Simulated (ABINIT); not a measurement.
# TiRh (P1) in ABINIT: convergence with pawecutdg

Aim: find how far pawecutdg must go before the results for TiRh settle, at LDA. This setting moves, with any that are tied to it; all else stays.

Everything below comes from runs of ABINIT 10.8.3 (patched build). Logs are shortened: lines on timing, memory, paths and dates and some standing lists are left out, and cuts for length are marked. The log counts tension as positive stress, the text compression.

## (1) The cell of the first run

The typed cell holds 2 atoms: a = 2.988 Å, b = 2.988 Å, c = 3.350 Å, α = 90.00°, β = 90.00°, γ = 90.00°.

The cell isn't the ideal one: atoms moved at random, drawn with an rms of 0.05 Å.

## (2) With pawecutdg 16 Ha

run.abi reads:

```
pp_dirpath "./"
pseudos "Rh.LDA_PW-JTH.xml, Ti.LDA_PW-JTH.xml"

acell 3*1.0 Angstrom
rprim
     2.9880000000     0.0000000000     0.0000000000
     0.0000000000     2.9880000000     0.0000000000
     0.0000000000     0.0000000000     3.3500000000
ntypat 2
znucl 45 22
natom 2
typat 1 2
xred
    -0.0066730000     0.0001280000     0.0086280000
     0.4881910000     0.5009000000     0.5089750000
chkprim 0
chksymtnons 0
tolsym 1.0e-6

ecut 16.0
pawecutdg 16.0

kptopt 1
ngkpt 8 8 7
nshiftk 1
shiftk 0.0 0.0 0.0

ixc 7

nband 19
occopt 7
tsmear 0.05 eV

nstep 100
tolvrs 1.0e-9

iomode 3
prtwf 0
prtden 0
prteig 0
prtebands 0
```

Potentials or basis: JTH PAW LDA v2.0.

Started as:

```sh
$ abinit run.abi > log 2>&1
```

Wall time 2.1 min (1 thread of Arm Neoverse V1, shared host); peak memory 0.14 GiB.

Results (log left out):

- Free energy: -4638.2512 eV
- Pressure: -11.8 GPa
- Largest force: 0.054 eV/Å
- Band gap on the k mesh: none (metal or under the smearing width)
- Valence electrons inside the program's atomic spheres: Rh 14.92; Ti 10.18

## (3) With pawecutdg 19.2

Edit run.abi of step 2 so:

```diff
@@ -20,3 +20,3 @@
 ecut 16.0
-pawecutdg 16.0
+pawecutdg 19.2
```

Potentials or basis: JTH PAW LDA v2.0.

Started as:

```sh
$ abinit run.abi > log 2>&1
```

It took 2.2 min on 1 thread of Arm Neoverse V1, shared host; peak memory 0.14 GiB.

Results (log left out):

- Free energy: -4638.2508 eV
- Pressure: -11.8 GPa
- Largest force: 0.052 eV/Å
- Band gap on the k mesh: none (metal or under the smearing width)
- Valence electrons inside the program's atomic spheres: Rh 14.93; Ti 10.19

## (4) With pawecutdg 24

Edit run.abi of step 3 so:

```diff
@@ -20,3 +20,3 @@
 ecut 16.0
-pawecutdg 19.2
+pawecutdg 24.0
```

Started as:

```sh
$ abinit run.abi > log 2>&1
```

It took 2.2 min on 1 thread of Arm Neoverse V1, shared host; peak memory 0.15 GiB.

It converged, with:

```yaml
Free_energy: -4638.2510 eV
Pressure: -11.8 GPa
Largest_force: 0.044 eV/Å
Band_gap_on_the_k_mesh: none (metal or under the smearing width)
Valence_electrons_inside_the_program's_atomic_spheres: Rh 14.92; Ti 10.19
```

## (5) With pawecutdg 28.8

Edit run.abi of step 4 so:

```diff
@@ -20,3 +20,3 @@
 ecut 16.0
-pawecutdg 24.0
+pawecutdg 28.8
```

Started as:

```sh
$ abinit run.abi > log 2>&1
```

Run time: 2.3 min. Hardware: 1 thread of Arm Neoverse V1, shared host; peak memory 0.15 GiB.

Results (log left out):

```
Free energy                                           : -4638.2507 eV
Pressure                                              : -11.8 GPa
Largest force                                         : 0.052 eV/Å
Band gap on the k mesh                                : none (metal or under the smearing width)
Valence electrons inside the program's atomic spheres : Rh 14.92; Ti 10.18
```

## (6) With pawecutdg 35.2

Edit run.abi of step 5 so:

```diff
@@ -20,3 +20,3 @@
 ecut 16.0
-pawecutdg 28.8
+pawecutdg 35.2
```

Potentials or basis: JTH PAW LDA v2.0.

Started as:

```sh
$ abinit run.abi > log 2>&1
```

Run time: 2.4 min. Hardware: 1 thread of Arm Neoverse V1, shared host; peak memory 0.15 GiB.

The run converged. Its results:

* Free energy: -4638.2505 eV
* Pressure: -11.9 GPa
* Largest force: 0.049 eV/Å
* Band gap on the k mesh: none (metal or under the smearing width)
* Valence electrons inside the program's atomic spheres: Rh 14.92; Ti 10.18

## (7) With pawecutdg 43.2

Edit run.abi of step 6 so:

```diff
@@ -20,3 +20,3 @@
 ecut 16.0
-pawecutdg 35.2
+pawecutdg 43.2
```

Started as:

```sh
$ abinit run.abi > log 2>&1
```

Wall time 2.4 min (1 thread of Arm Neoverse V1, shared host); peak memory 0.16 GiB.

It converged, with:

```yaml
Free_energy: -4638.2503 eV
Pressure: -11.8 GPa
Largest_force: 0.052 eV/Å
Band_gap_on_the_k_mesh: none (metal or under the smearing width)
Valence_electrons_inside_the_program's_atomic_spheres: Rh 14.92; Ti 10.18
```

## (8) With pawecutdg 52.8

Edit run.abi of step 7 so:

```diff
@@ -20,3 +20,3 @@
 ecut 16.0
-pawecutdg 43.2
+pawecutdg 52.8
```

Potentials or basis: JTH PAW LDA v2.0.

Started as:

```sh
$ abinit run.abi > log 2>&1
```

run.abo:

```text
.Version 10.8.3 of ABINIT
 Symmetries : space group P1 (#  1); Bravais aP (primitive triclinic)
================================================================================
 Values of the parameters that define the memory need of the present run
     intxc =       0    ionmov =       0      iscf =      17    lmnmax =      18
     lnmax =       6     mgfft =      24  mpssoang =       3    mqgrid =    3001
     natom =       2  nloc_mem =       2    nspden =       1   nspinor =       1
    nsppol =       1      nsym =       1    n1xccc =       1    ntypat =       2
    occopt =       7   xclevel =       1
       mpw =         630          nfft =       13824          nkpt =         226
 PAW method is used; the additional fine FFT grid is defined by:
   mgfftf=        45    nfftf =     72000
================================================================================
================================================================================

--------------------------------------------------------------------------------
------------- Echo of variables that govern the present computation ------------
--------------------------------------------------------------------------------
 -outvars: echo values of preprocessed input variables --------
            acell      1.8897261259E+00  1.8897261259E+00  1.8897261259E+00 Bohr
              amu      1.02905500E+02  4.78800000E+01
          chkprim           0
      chksymtnons           0
             ecut      1.60000000E+01 Hartree
                       outvar_i_n : Printing only first  50 k-points.
              ixc           7
                       outvar_i_n : Printing only first  50 k-points.
         kptrlatt        8    0    0      0    8    0      0    0    7
          kptrlen      4.43140777E+01
            natom           2
            nband          19
            ngfft          24      24      24
          ngfftdg          40      40      45
             nkpt         226
            nstep         100
             nsym           1
           ntypat           2
                       prtocc : prtvol=0, do not print more k-points.
           occopt           7
        pawecutdg      5.28000000E+01 Hartree
           prtden           0
        prtebands           0
           prteig           0
            prtwf           0
            rprim      2.9880000000E+00  0.0000000000E+00  0.0000000000E+00
                       0.0000000000E+00  2.9880000000E+00  0.0000000000E+00
                       0.0000000000E+00  0.0000000000E+00  3.3500000000E+00
          spgroup           1
           tolsym      1.00000000E-06
           tolvrs      1.00000000E-09
           tsmear      1.83746611E-03 Hartree
            typat      1  2
           useylm           1
                       outvars : Printing only first  50 k-points.
           xangst     -1.9938924000E-02  3.8246400000E-04  2.8903800000E-02
                       1.4587147080E+00  1.4966892000E+00  1.7050662500E+00
            xcart     -3.7679105605E-02  7.2275221302E-04  5.4620265998E-02
                       2.7565712940E+00  2.8283326836E+00  3.2221082390E+00
             xred     -6.6730000000E-03  1.2800000000E-04  8.6280000000E-03
                       4.8819100000E-01  5.0090000000E-01  5.0897500000E-01
            znucl       45.00000   22.00000

================================================================================

 chkinp: Checking input parameters for consistency.

================================================================================
== DATASET  1 ==================================================================

--- !DatasetInfo
iteration_state: {dtset: 1, }
dimensions: {natom: 2, nkpt: 226, mband: 19, nsppol: 1, nspinor: 1, nspden: 1, mpw: 630, }
cutoff_energies: {ecut:  16.0, pawecutdg:  52.8, }
electrons: {nelect:   2.90000000E+01, charge:   0.00000000E+00, occopt:   7.00000000E+00, tsmear:   1.83746611E-03, }
meta: {optdriver: 0, ionmov: 0, optcell: 0, iscf: 17, paral_kgb: 0, }
...

 Exchange-correlation functional for the present dataset will be:
  LDA: Perdew-Wang 92 LSD fit to Ceperley-Alder data - ixc=7
[... 100 lines left out ...]
cartesian_forces: # hartree/bohr
- [ -1.00883324E-03,   1.47318307E-04,   1.02131452E-04, ]
- [  1.00883324E-03,  -1.47318307E-04,  -1.02131452E-04, ]
force_length_stats: {min:   1.02463555E-03, max:   1.02463555E-03, mean:   1.02463555E-03, }
...

 Integrated electronic density in atomic spheres:
 ------------------------------------------------
 Atom  Sphere_radius  Integrated_density
    1        2.21251         14.91596046
    2        2.30803         10.18379623

================================================================================

 ----iterations are completed or convergence reached----

 Mean square residual over all n,k,spin=   23.568E-08; max=  16.103E-05
 reduced coordinates (array xred) for    2 atoms
      -0.006673000000      0.000128000000      0.008628000000
       0.488191000000      0.500900000000      0.508975000000
 rms dE/dt=  3.3459E-03; max dE/dt=  5.8556E-03; dE/dt below (all hartree)
    1       0.005855604702     -0.000836111880     -0.000685893376
    2      -0.005537152385      0.000827554250      0.000607209798

 cartesian coordinates (angstrom) at end:
    1     -0.01993892400000     0.00038246400000     0.02890380000000
    2      1.45871470800000     1.49668920000000     1.70506625000000

 cartesian forces (hartree/bohr) at end:
    1     -0.00100883323553     0.00014731830689     0.00010213145229
    2      0.00100883323553    -0.00014731830689    -0.00010213145229
 frms,max,avg= 5.9157361E-04 1.0088332E-03  -2.820E-05  7.578E-07  6.215E-06 h/b

 cartesian forces (eV/Angstrom) at end:
    1     -0.05187629074487     0.00757541192257     0.00525181043460
    2      0.05187629074487    -0.00757541192257    -0.00525181043460
 frms,max,avg= 3.0419938E-02 5.1876291E-02  -1.450E-03  3.897E-05  3.196E-04 e/A
 length scales=  1.889726125908  1.889726125908  1.889726125908 bohr
              =  1.000000000000  1.000000000000  1.000000000000 angstroms
 Fermi (or HOMO) energy (hartree) =   0.45024   Average Vxc (hartree)=  -0.45808
 Eigenvalues (hartree) for nkpt= 226  k points:
 kpt#   1, nband= 19, wtk=  0.00223, kpt=  0.0000  0.0000  0.0000 (reduced coord)
  -2.44242   -1.63994   -1.26452   -1.26290   -1.26290   -0.77611   -0.77296   -0.77296
   0.17684    0.25892    0.26321    0.35997    0.36001    0.38511    0.46073    0.49395
   0.54163    0.54619    0.54625
      occupation numbers for kpt#   1
   2.00000    2.00000    2.00000    2.00000    2.00000    2.00000    2.00000    2.00000
   2.00000    2.00000    2.00000    2.00000    2.00000    2.00000    0.00000    0.00000
   0.00000    0.00000    0.00000
 prteigrs : prtvol=0 or 1, do not print more k-points.

--- !EnergyTerms
iteration_state     : {dtset: 1, }
comment             : Components of total free energy in Hartree
kinetic             :  2.27729403427821E+01
hartree             :  3.16411931526371E+01
xc                  : -8.34511565065731E+00
Ewald energy        : -1.32565725083598E+02
psp_core            :  6.66689623188322E+00
local_psp           : -1.10500744844165E+02
PAW spherical_terms :  1.98781460736371E+01
internal            : -1.70452409777480E+02
'-kT*entropy'       : -1.47259840385994E-04
total_energy        : -1.70452557037321E+02
total_energy_eV     : -4.63825036615764E+03
...

--- !EnergyTermsDC
iteration_state     : {dtset: 1, }
comment             : '"Double-counting" decomposition of free energy'
band_energy         : -1.60613740631128E+01
Ewald energy        : -1.32565725083598E+02
psp_core            :  6.66689623188322E+00
xc_dc               : -2.96594622686705E+01
PAW spherical_terms :  1.16725752737609E+00
internal            : -1.70452407656122E+02
'-kT*entropy'       : -1.47259840385994E-04
total_energy_dc     : -1.70452554915962E+02
total_energy_dc_eV  : -4.63825030843254E+03
...

--- !EnergyTermsWithPAWCore
iteration_state     : {dtset: 1, }
comment             : 'Components of total free energy, including PAW core contributions'
Total energy        : -5.63187362746571E+03
Total energy DC     : -5.63187362534435E+03
Total energy (eV)   : -1.53251088565523E+05
Total energy DC (eV): -1.53251088507798E+05
...

 Cartesian components of stress tensor (hartree/bohr^3)
  sigma(1 1)=  4.31002306E-04  sigma(3 2)= -6.67998373E-09
  sigma(2 2)=  4.30819730E-04  sigma(3 1)=  2.32875437E-07
  sigma(3 3)=  3.45869701E-04  sigma(2 1)= -3.16826399E-08

-Cartesian components of stress tensor (GPa)         [Pressure= -1.1844E+01 GPa]
- sigma(1 1)=  1.26805256E+01  sigma(3 2)= -1.96531907E-04
- sigma(2 2)=  1.26751541E+01  sigma(3 1)=  6.85143190E-03
- sigma(3 3)=  1.01758379E+01  sigma(2 1)= -9.32135448E-04

== END DATASET(S) ==============================================================
================================================================================

 -outvars: echo values of variables after computation  --------
            acell      1.8897261259E+00  1.8897261259E+00  1.8897261259E+00 Bohr
           etotal     -1.7045255492E+02
            fcart     -1.0088332355E-03  1.4731830689E-04  1.0213145229E-04
                       1.0088332355E-03 -1.4731830689E-04 -1.0213145229E-04
            rprim      2.9880000000E+00  0.0000000000E+00  0.0000000000E+00
                       0.0000000000E+00  2.9880000000E+00  0.0000000000E+00
                       0.0000000000E+00  0.0000000000E+00  3.3500000000E+00
           strten      4.3100230557E-04  4.3081972957E-04  3.4586970145E-04
                      -6.6799837306E-09  2.3287543703E-07 -3.1682639900E-08
           xangst     -1.9938924000E-02  3.8246400000E-04  2.8903800000E-02
                       1.4587147080E+00  1.4966892000E+00  1.7050662500E+00
             xred     -6.6730000000E-03  1.2800000000E-04  8.6280000000E-03
                       4.8819100000E-01  5.0090000000E-01  5.0897500000E-01
 Calculation completed.
```

It took 2.4 min on 1 thread of Arm Neoverse V1, shared host; peak memory 0.17 GiB.

What came out:

```yaml
Free_energy: -4638.2503 eV
Pressure: -11.8 GPa
Largest_force: 0.053 eV/Å
Band_gap_on_the_k_mesh: none (metal or under the smearing width)
Valence_electrons_inside_the_program's_atomic_spheres: Rh 14.92; Ti 10.18
```

## (9) Result

| pawecutdg | energy less the tightest run, at zero smearing (meV/atom) | pressure (GPa) | largest force (eV/Å) | SCF cycles | CPU time (s) | peak memory (GiB) |
| --- | --- | --- | --- | --- | --- | --- |
| 16 Ha | -0.46 | -11.83 | 0.054 | 19 | 130 | 0.14 |
| 19.2 | -0.24 | -11.84 | 0.052 | 20 | 130 | 0.14 |
| 24 | -0.35 | -11.81 | 0.044 | 20 | 130 | 0.15 |
| 28.8 | -0.19 | -11.83 | 0.052 | 21 | 140 | 0.15 |
| 35.2 | -0.09 | -11.86 | 0.049 | 22 | 150 | 0.15 |
| 43.2 | -0.02 | -11.84 | 0.052 | 22 | 150 | 0.16 |
| 52.8 | 0.00 | -11.84 | 0.053 | 22 | 150 | 0.17 |

Against the tightest run, the energy stays within 1 meV/atom from 16 Ha on; the pressure stays within 0.1 GPa from 16 Ha on; the largest force stays within 0.005 eV/Å from 28.8 on. The tightest run that finished is the yardstick and may itself not be fully converged.
